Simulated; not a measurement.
Uniaxial strain in Ta3N5

Cell: a measured structure from the Crystallography Open Database (COD), its atoms then relaxed with PBE in this cell.

```
CELL_PARAMETERS angstrom
1.94310 -5.10590 0.00000
1.94310 5.10590 0.00000
0.00000 0.00000 10.26240
ATOMIC_POSITIONS crystal
Ta 0.80167 0.19833 0.75000
Ta 0.19833 0.80167 0.25000
Ta 0.86626 0.13374 0.05967
Ta 0.13374 0.86626 0.55967
Ta 0.13374 0.86626 0.94033
Ta 0.86626 0.13374 0.44033
N 0.23633 0.76367 0.75000
N 0.76367 0.23633 0.25000
N 0.95302 0.04698 0.62004
N 0.04698 0.95302 0.12004
N 0.04698 0.95302 0.37996
N 0.95302 0.04698 0.87996
N 0.69051 0.30949 0.57337
N 0.30949 0.69051 0.07337
N 0.30949 0.69051 0.42663
N 0.69051 0.30949 0.92663
```

Sites (sets of like atoms) are named by element and the number of their first atom in this list.

Level of theory: DFT, PBE, plane waves and PAW, scalar-relativistic, 420 eV cutoff, Γ-centred 8×8×3 k-points, Fermi–Dirac smearing 0.02 eV.

The cell is stretched along z (the third Cartesian axis of the run's cell), x and y held, and the ions relax again each time. Tension counts as positive.

| strain along z (%) | stress along z (GPa) | stress along x (GPa) | gap on the k-mesh (eV) |
| --- | --- | --- | --- |
| -3 | -18.6 | -10.7 | 1.27 |
| -2 | -13.8 | -8.7 | 1.27 |
| -1 | -9.2 | -6.8 | 1.25 |
| 0 | -4.9 | -4.9 | 1.22 |
| +1 | -0.9 | -3.1 | 1.20 |
| +2 | ? | ? | ? |
| +3 | 6.4 | 0.3 | 1.16 |

Problem. Estimate the row at +2 % from the others.

Solution. stress along z (GPa): 2.9; stress along x (GPa): -1.3; gap on the k-mesh (eV): 1.18. Worked: parabolas through the other 6 rows give 2.9 and -1.4 GPa at +2 %. Their slopes at zero strain are 417 GPa (the stiffness along z) and 183 GPa (the coupling of z to x). They hold at this cell, where the calculated pressure is 5.1 GPa. The gap doesn't change in one direction over the range: it is largest at -2 % (1.27 eV) and smallest at +3 % (1.16 eV), so no single slope describes it.

PBE gaps are too small, by a third to a half in many semiconductors; their changes with strain are better.

All values belong to this cell and structure model.

Cost: 7 timed runs behind this (inputs of 16 atoms) needed 28 to 57 s of wall time each (median 46 s), on 4 threads of Arm Neoverse V2. Launch command: `dft run input.yaml --threads 4 --pin off --max-ram 8192MiB --backend cpu --events-out ev --progress --plain --runs-dir out`. The hosts were shared with other jobs. The program was a development build.
